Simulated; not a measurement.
# Ti (P6_3/mmc): notebook

Runs on Ti. Level: PBEsol+D3(BJ). Tasks: single point, equation of state.

All numbers are computed with an electronic-structure code; they aren't measurements. Logs are shortened: lines on timing, memory, paths and dates and some standing lists are left out, and cuts for length are marked.

## 1. The structure

Symmetry: P6_3/mmc, No. 194, hexagonal system. The conventional cell has a = 2.950 Å, b = 2.950 Å, c = 4.680 Å, α = 90.00°, β = 90.00°, γ = 120.00°. Ti (site symmetry -6m2) has 12 Ti at 2.89 to 2.95 Å as nearest neighbours.

## 2. Single point, PBEsol+D3(BJ), 16.58 Å³/atom (volume scaled by 0.94)

Input file input.yaml:

```yaml
crystal:
  lattice:
    - [2.8897790207, 0.0, 0.0]
    - [-1.4448895104, 2.5026220433, 0.0]
    - [0.0, 0.0, 4.5844629888]
  atoms:
    - { symbol: Ti, position: [0.6666666667, 0.3333333333, 0.75] }
    - { symbol: Ti, position: [0.3333333333, 0.6666666667, 0.25] }
hamiltonian:
  xc: pbesol
  pseudopotentials: { kind: paw }
  dispersion: d3bj
kpoints:
  mp_grid: { grid: [10, 10, 6] }
scf:
  occupations: { method: fermi_dirac, width: 0.05 }
output:
  forces: true
  stress: true
  eigenvalues: true
```

Potentials or basis: built-in PAW.

Command:

```console
> dft run input.yaml --threads 2 --pin off --max-ram 5120MiB --backend cpu --events-out ev --progress --plain --runs-dir out
```

Output:

```text
Warning: RAYON_NUM_THREADS=2 ignored (pool sized by the plan → 2); use --threads N
Engine: dft, aarch64-unknown-linux-gnu
Pseudopotentials: kind: paw
Pseudopotential: Ti, paw, valence charge 12, recommended cutoff 420 eV (normal), Ti.paw
Functional definition: PBEsol
  exchange = pbesol_x
  correlation = pbesol_c
Crystal: 2 atoms, lattice volume = 33.155 Å³
Basis set: ecut = 420 eV, 627 PW (Γ), exchange–correlation on 40×40×64 points (8 copies of the dense FFT grid, shifted against one another)
Bands: 16, of which v1, the nominal top of the filled ones, is band 12 counted from 1 (11 counted from 0)
Symmetry: 24 space group operations
Space group: P63/mmc (ITA 194), of the structure as read, at distance tolerance 3.2e-5 Å
k-points: 56 of 600
Non-local potential: Ti, projectors of the file, l = 0: 3, l = 1: 2, l = 2: 3, l = 3: 1
PAW form: soft (Blöchl's): semilocal exchange-correlation on the pseudo side does not see the compensation charge
PAW frozen core: Ti, regenerated for the run's functional, and the local potential with it (the file was generated under x = pbe(κ = 0.804, μ = 0.2195149727645171), c = pbe(β = 0.06672455060314922))
PAW one-centre angular grid: Ti, 590 points (default); XC on 64 Gauss nodes
Initial density: superposition of atomic densities (neutral atoms: chi_scale 0, normalization atom), corrected by the library's trained network
Initial wavefunctions: pseudopotential atomic-orbital guess
Functional: x = pbesol(κ = 0.804, μ = 0.12345679012345678), c = pbesol(β = 0.046)
SCF iter   1: F=—  HF=-4949.062377 eV  |F-HF|=—  |Δ(HF+E_count)|=         —  Δρ=8.44e-3  dr2=1.77e-2  ethr=1.77e-3  ⟨swp⟩=4.1  Hψ=3620  notcnv=0
preconditioner: auto → none  [metal: Δε(μ)=0.015 eV  Ē_g=2.976 eV  σ=0.050 eV  W_gap=0.07  n_scr=8 (ndim 8)  ℏωp=18.2 eV  f_vac=0.000  D(μ)=2.34/eV (n_scr^D=22)  sad-step TF]
SCF iter   2: F=—  HF=-4949.057240 eV  |F-HF|=—  |Δ(HF+E_count)|=   5.14e-3  Δρ=3.88e-3  dr2=3.91e-3  ethr=7.37e-5  ⟨swp⟩=2.1  Hψ=1549  notcnv=0
SCF iter   3: F=—  HF=-4949.056118 eV  |F-HF|=—  |Δ(HF+E_count)|=   1.12e-3  Δρ=3.23e-4  dr2=1.08e-5  ethr=1.63e-5  ⟨swp⟩=3.0  Hψ=1750  notcnv=0
SCF iter   4: F=—  HF=-4949.056097 eV  |F-HF|=—  |Δ(HF+E_count)|=   2.12e-5  Δρ=3.71e-5  dr2=1.20e-7  ethr=4.51e-8  ⟨swp⟩=2.0  Hψ=1479  notcnv=0
iter 5 did not close the SCF: its close was put off for the readings that it lacked (scf_convergence_deferred on its scf_iter line)
SCF iter   5: F=-4949.056097 eV  HF=-4949.056097 eV  |F-HF|=3.96e-9  |Δ(HF+E_count)|=   2.39e-7  Δρ=4.42e-6  dr2=4.72e-9  ethr=5.02e-10  ⟨swp⟩=2.2  Hψ=1304  notcnv=0
SCF iter   6: F=-4949.056097 eV  HF=-4949.056097 eV  |F-HF|=2.41e-10  |Δ(HF+E_count)|=   1.39e-9  Δρ=1.09e-6  dr2=2.85e-10  ethr=1.97e-11  ⟨swp⟩=1.7  Hψ=2692  notcnv=0
SCF 1 converged in 6 iterations: F = -4949.056097 eV  dr2 = 2.85e-10
SCF converged after 6 iterations
Free energy (F): -4949.056097 eV
Harris-Foulkes:  -4949.056097 eV  (|F-HF|=2.41e-10)
Internal energy: -4949.036817 eV  (E = F + TS)
E sigma→0 (E₀):  -4949.046457 eV
Entropy (-TS):   -0.019280 eV (-9.640 meV/atom)
Fermi energy:    13.992828 eV
--- Per-component energies (eV) ---
  E_band       = -296.420779
  E_kinetic    = 546.631434
  E_local      = -1575.079545  (includes V_loc(G=0)·N_el)
  E_nonlocal   = 18.834296
  E_hartree    = 649.222522
  E_xc         = -194.045388
  E_vxc        = -243.868832  (∫ρ·V_xc dr)
  E_paw        = -2045.201972  (= ΣΔE_a)
  E_vpaw       = -341.384001  (= ΣTr[D̂ρ^β])
  E_aug_tail   = 0.000208  (compensation charges beyond the density's cutoff)
  E_ewald      = -2348.419241
  E_disp       = -1.257900  (pairwise vdW)
  E_core_change = 0.278769  (= ΣΔE_core)
  E_smearing   = -0.019280  (= −TS)
  E_closure    = 0.000000  (closes the sum)
  Σ components = -4949.056097   (vs F -4949.056097, Δ=0.00e0)
--- Forces (eV/Å), atoms counted from 1 ---
  atom   1  Ti    -0.00000000    -0.00000000     0.00000000
  atom   2  Ti     0.00000000     0.00000000     0.00000000
  max |Σ_I F_I| component: 3.70e-17 eV/Å
--- Stress (GPa, compression-positive) ---
       -4.868449      -0.000000       0.000000
       -0.000000      -4.868449       0.000000
        0.000000       0.000000      -5.461164
  P = ⅓ Tr σ = -5.0660 GPa (-50.660 kbar)
--- Band table (eV; the first three rows and the last of 56) ---
  k-point 0: bands = ["-42.5002", "-42.3310", "-19.2706", "-18.5150", "-18.5150", "-18.4333", "-18.3978", "-18.3978", "7.7106", "11.1951", "14.8068", "14.8068", "14.8885", "14.9244", "15.3425", "15.3425"]
  k-point 1: bands = ["-42.4890", "-42.3425", "-19.2168", "-18.5072", "-18.5072", "-18.4920", "-18.4057", "-18.4057", "7.9538", "11.0860", "14.5045", "14.7063", "14.7063", "14.7883", "15.2117", "15.2117"]
  k-point 2: bands = ["-42.4584", "-42.3738", "-19.0684", "-18.6501", "-18.4859", "-18.4859", "-18.4273", "-18.4273", "8.6405", "10.5769", "14.0293", "14.4442", "14.6252", "14.6252", "14.9386", "14.9386"]
  k-point 55: bands = ["-42.3163", "-42.3163", "-19.0619", "-19.0619", "-18.8188", "-18.8188", "-18.5482", "-18.5482", "12.3905", "12.3905", "13.1466", "13.1466", "13.7998", "13.7998", "15.7431", "15.7431"]
```

It took 0.76 s on 2 threads of Arm Neoverse V2, shared host; peak memory 0.3 GiB.

What came out:

* Free energy: -4949.0561 eV
* Pressure: -5.1 GPa
* Band gap on the k mesh: none (metal or under the smearing width)

Caveat: pairwise dispersion overbinds metals, which lowers pressure and volume; the PAW data sets come from PBE, with cores solved anew for the run's functional, which leaves a small shift of forces and pressure.

## 3. Single point, PBEsol+D3(BJ), 16.93 Å³/atom (volume scaled by 0.96)

Edit input.yaml of step 2 so:

```diff
@@ -2,5 +2,5 @@
   lattice:
-    - [2.8897790207, 0.0, 0.0]
-    - [-1.4448895104, 2.5026220433, 0.0]
-    - [0.0, 0.0, 4.5844629888]
+    - [2.9101302477, 0.0, 0.0]
+    - [-1.4550651239, 2.5202467229, 0.0]
+    - [0.0, 0.0, 4.6167490031]
   atoms:
```

Potentials or basis: built-in PAW.

Command:

```console
> dft run input.yaml --threads 2 --pin off --max-ram 5120MiB --backend cpu --events-out ev --progress --plain --runs-dir out
```

It took 0.77 s on 2 threads of Arm Neoverse V2, shared host; peak memory 0.3 GiB.

It converged, with:

- Free energy: -4949.0288 eV
- Pressure: -7.3 GPa
- Band gap on the k mesh: none (metal or under the smearing width)

Caveat: pairwise dispersion overbinds metals, which lowers pressure and volume; the PAW data sets come from PBE, with cores solved anew for the run's functional, which leaves a small shift of forces and pressure.

## 4. Single point, PBEsol+D3(BJ), 17.28 Å³/atom (volume scaled by 0.98)

Edit input.yaml of step 3 so:

```diff
@@ -2,5 +2,5 @@
   lattice:
-    - [2.9101302477, 0.0, 0.0]
-    - [-1.4550651239, 2.5202467229, 0.0]
-    - [0.0, 0.0, 4.6167490031]
+    - [2.9302007457, 0.0, 0.0]
+    - [-1.4651003729, 2.537628284, 0.0]
+    - [0.0, 0.0, 4.6485896576]
   atoms:
```

Command:

```console
> dft run input.yaml --threads 2 --pin off --max-ram 5120MiB --backend cpu --events-out ev --progress --plain --runs-dir out
```

It took 0.77 s on 2 threads of Arm Neoverse V2, shared host; peak memory 0.31 GiB.

The run converged. Its results:

```yaml
Free_energy: -4948.9922 eV
Pressure: -9.3 GPa
Band_gap_on_the_k_mesh: none (metal or under the smearing width)
```

Caveat: pairwise dispersion overbinds metals, which lowers pressure and volume; the PAW data sets come from PBE, with cores solved anew for the run's functional, which leaves a small shift of forces and pressure.

## 5. Single point, PBEsol+D3(BJ), 17.64 Å³/atom

Edit input.yaml of step 4 so:

```diff
@@ -2,5 +2,5 @@
   lattice:
-    - [2.9302007457, 0.0, 0.0]
-    - [-1.4651003729, 2.537628284, 0.0]
-    - [0.0, 0.0, 4.6485896576]
+    - [2.95, 0.0, 0.0]
+    - [-1.475, 2.5547749412, 0.0]
+    - [0.0, 0.0, 4.68]
   atoms:
```

Command:

```console
> dft run input.yaml --threads 2 --pin off --max-ram 5120MiB --backend cpu --events-out ev --progress --plain --runs-dir out
```

Wall time 0.79 s (2 threads of Arm Neoverse V2, shared host); peak memory 0.31 GiB.

The run converged. Its results:

```yaml
Free_energy: -4948.9471 eV
Pressure: -11.1 GPa
Band_gap_on_the_k_mesh: none (metal or under the smearing width)
```

Caveat: pairwise dispersion overbinds metals, which lowers pressure and volume; the PAW data sets come from PBE, with cores solved anew for the run's functional, which leaves a small shift of forces and pressure.

## 6. Single point, PBEsol+D3(BJ), 17.99 Å³/atom (volume scaled by 1.02)

Edit input.yaml of step 5 so:

```diff
@@ -2,5 +2,5 @@
   lattice:
-    - [2.95, 0.0, 0.0]
-    - [-1.475, 2.5547749412, 0.0]
-    - [0.0, 0.0, 4.68]
+    - [2.9695369932, 0.0, 0.0]
+    - [-1.4847684966, 2.5716944736, 0.0]
+    - [0.0, 0.0, 4.7109942807]
   atoms:
@@ -20 +20,5 @@
   eigenvalues: true
+  write_density: true
+  write_potential: true
+  elf: true
+  volumetric_format: npy
```

Potentials or basis: built-in PAW.

Command:

```console
> dft run input.yaml --threads 2 --pin off --max-ram 5120MiB --backend cpu --events-out ev --progress --plain --runs-dir out
```

Run time: 1 s. Hardware: 2 threads of Arm Neoverse V2, shared host; peak memory 0.31 GiB.

It converged, with:

| Quantity | Value |
| --- | --- |
| Free energy | -4948.8942 eV |
| Pressure | -12.8 GPa |
| Band gap on the k mesh | none (metal or under the smearing width) |

Caveat: pairwise dispersion overbinds metals, which lowers pressure and volume; the PAW data sets come from PBE, with cores solved anew for the run's functional, which leaves a small shift of forces and pressure.

## 7. Single point, PBEsol+D3(BJ), 18.34 Å³/atom (volume scaled by 1.04)

Edit input.yaml of step 6 so:

```diff
@@ -2,5 +2,5 @@
   lattice:
-    - [2.9695369932, 0.0, 0.0]
-    - [-1.4847684966, 2.5716944736, 0.0]
-    - [0.0, 0.0, 4.7109942807]
+    - [2.9888202413, 0.0, 0.0]
+    - [-1.4944101206, 2.5883942563, 0.0]
+    - [0.0, 0.0, 4.7415860099]
   atoms:
@@ -20,5 +20 @@
   eigenvalues: true
-  write_density: true
-  write_potential: true
-  elf: true
-  volumetric_format: npy
```

Command:

```console
> dft run input.yaml --threads 2 --pin off --max-ram 5120MiB --backend cpu --events-out ev --progress --plain --runs-dir out
```

Run time: 0.8 s. Hardware: 2 threads of Arm Neoverse V2, shared host; peak memory 0.31 GiB.

The run converged. Its results:

```yaml
Free_energy: -4948.8345 eV
Pressure: -14.3 GPa
Band_gap_on_the_k_mesh: none (metal or under the smearing width)
```

Caveat: pairwise dispersion overbinds metals, which lowers pressure and volume; the PAW data sets come from PBE, with cores solved anew for the run's functional, which leaves a small shift of forces and pressure.

## 8. Single point, PBEsol+D3(BJ), 18.69 Å³/atom (volume scaled by 1.06)

Edit input.yaml of step 7 so:

```diff
@@ -2,5 +2,5 @@
   lattice:
-    - [2.9888202413, 0.0, 0.0]
-    - [-1.4944101206, 2.5883942563, 0.0]
-    - [0.0, 0.0, 4.7415860099]
+    - [3.0078578261, 0.0, 0.0]
+    - [-1.5039289131, 2.6048812885, 0.0]
+    - [0.0, 0.0, 4.7717880089]
   atoms:
@@ -20 +20,5 @@
   eigenvalues: true
+  write_density: true
+  write_potential: true
+  elf: true
+  volumetric_format: npy
```

Command:

```console
> dft run input.yaml --threads 2 --pin off --max-ram 5120MiB --backend cpu --events-out ev --progress --plain --runs-dir out
```

It took 1.1 s on 2 threads of Arm Neoverse V2, shared host; peak memory 0.32 GiB.

The run converged. Its results:

```yaml
Free_energy: -4948.7683 eV
Pressure: -15.7 GPa
Band_gap_on_the_k_mesh: none (metal or under the smearing width)
```

Caveat: pairwise dispersion overbinds metals, which lowers pressure and volume; the PAW data sets come from PBE, with cores solved anew for the run's functional, which leaves a small shift of forces and pressure.

## 9. Equation of state, PBEsol+D3(BJ)

Potentials or basis: built-in PAW.

No new run: the results of the series are fitted here.

Results:

```
Equilibrium volume                        : 15.89 Å³/atom (rough: see the caveat)
Bulk modulus at fixed shape and positions : 128 GPa (rough)
```

Energy against volume, from the lowest point:
```
volume (Å³/atom)  energy (meV/atom)
          16.577               0.00
          16.930              13.64
          17.283              31.96
          17.636              54.52
          17.988              80.93
          18.341             110.82
          18.694             143.88
```

Caveat: the minimum lies near or beyond the end of the volumes run; the cell was scaled at fixed shape and fractional positions, which overstates the stiffness of a crystal with free parameters, most of all of layers and chains.
